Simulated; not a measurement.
# LaOF (R-3m): equation of state

One table from this session's results is given with a row withheld; the runs are named, their logs left out.

Method: DFT r²SCAN, scalar-relativistic, plane waves, PAW.

3 further runs of the same task are left out: 3 that didn't finish.

### The starting structure

The structure is trigonal, space group R-3m (No. 166). The conventional cell has a = 4.049 Å, b = 4.049 Å, c = 20.222 Å, α = 90.00°, β = 90.00°, γ = 120.00°. La (site symmetry 3m) is surrounded by 4 O at 2.41 to 2.42 Å and 4 F at 2.58 to 2.60 Å. O (site symmetry 3m) has 4 La at 2.41 to 2.42 Å as nearest neighbours. Around F (site symmetry 3m) lie 4 La at 2.58 to 2.60 Å.

Coordinates:

```cif
data_structure
_symmetry_space_group_name_H-M 'P 1'
_symmetry_Int_Tables_number 1
_cell_length_a 7.1344
_cell_length_b 7.1344
_cell_length_c 7.1344
_cell_angle_alpha 32.967
_cell_angle_beta 32.967
_cell_angle_gamma 32.967
_cell_volume 95.68
loop_
_atom_site_label
_atom_site_type_symbol
_atom_site_fract_x
_atom_site_fract_y
_atom_site_fract_z
_atom_site_occupancy
La1 La 0.24185 0.24185 0.24185 1
La2 La 0.75815 0.75815 0.75815 1
O1 O 0.12281 0.12281 0.12281 1
O2 O 0.87719 0.87719 0.87719 1
F1 F 0.37064 0.37064 0.37064 1
F2 F 0.62936 0.62936 0.62936 1
```

An earlier run at r²SCAN left this cell at 15.947 Å³/atom and 0.01 GPa (8×8×8 mesh).

Volume factors to run: 0.980, 1.020, 0.960, 1.040, 1.070.

Set-up of the first run:

File input.yaml:

```yaml
crystal:
  lattice:
    - [2.0107022096, 1.160879462, 6.695404742]
    - [-2.0107022096, 1.160879462, 6.695404742]
    - [0.0, -2.321758924, 6.695404742]
  atoms:
    - { symbol: La, position: [0.2418525457, 0.2418525457, 0.2418525457] }
    - { symbol: La, position: [0.7581474543, 0.7581474543, 0.7581474543] }
    - { symbol: O, position: [0.12280516, 0.12280516, 0.12280516] }
    - { symbol: O, position: [0.87719484, 0.87719484, 0.87719484] }
    - { symbol: F, position: [0.3706377657, 0.3706377657, 0.3706377657] }
    - { symbol: F, position: [0.6293622343, 0.6293622343, 0.6293622343] }
basis:
  ecutwfc: 500
  ecutrho_ratio: 4
kpoints:
  mp_grid: { grid: [8, 8, 8] }
hamiltonian:
  xc: r2scan
scf:
  occupations: { method: gaussian, width: 0.05 }
output:
  forces: true
  stress: true
  eigenvalues: true
relax:
  f_tol: 0.01
  max_steps: 40
  cell: { stress_tol: 0.1, fix: [volume] }
```

Started as:

```bash
dft run input.yaml --threads 4 --pin off --max-ram 8192MiB --backend cpu --events-out ev --progress --plain --runs-dir out
```

Among the steps run: At 0.980 of the relaxed volume; Scaling the volume by 1.020; Volume × 0.960; Volume × 1.040; At 1.070 of the relaxed volume.

One table of the session follows, with a row left open; its other results are not shown here.

It belongs to the step «Energy and pressure against volume». 

```
volume (Å³/atom)  energy (meV/atom)  pressure (GPa)  gap (eV)
          15.309              10.30            5.38      4.80
          15.628                  ?               ?         ?
          15.947               0.00            0.01      4.75
          16.266               2.26           -2.23      4.73
          16.585               8.70           -4.19      4.70
          17.064              24.96           -6.59      4.67
```

Q: Estimate the row for volume (Å³/atom) = 15.628 from the others.

Worked estimate for «energy (meV/atom)». A straight line through the neighbours (15.309, 10.30) and (15.947, 0.00) gives 10.30 + (0.00 − 10.30) × (15.628 − 15.309) / (15.947 − 15.309) = 5.15; a parabola fitted to 3 rows on both sides gives 2.68.

**Answer.** energy (meV/atom): 2.47; pressure (GPa): 2.53; gap (eV): 4.78. In «energy (meV/atom)» the line misses by +2.68 and the parabola by +0.21.

Wall time of the runs with 6 atoms in the input, where recorded: r2SCAN single point, 79 s; r2SCAN fixed-volume relaxation (5 runs), 93 s to 2 min each. They ran on 4 threads of AMD EPYC 7571. The times give a sense of scale, and aren't a controlled comparison. The hosts were shared with other jobs. The program was a development build.
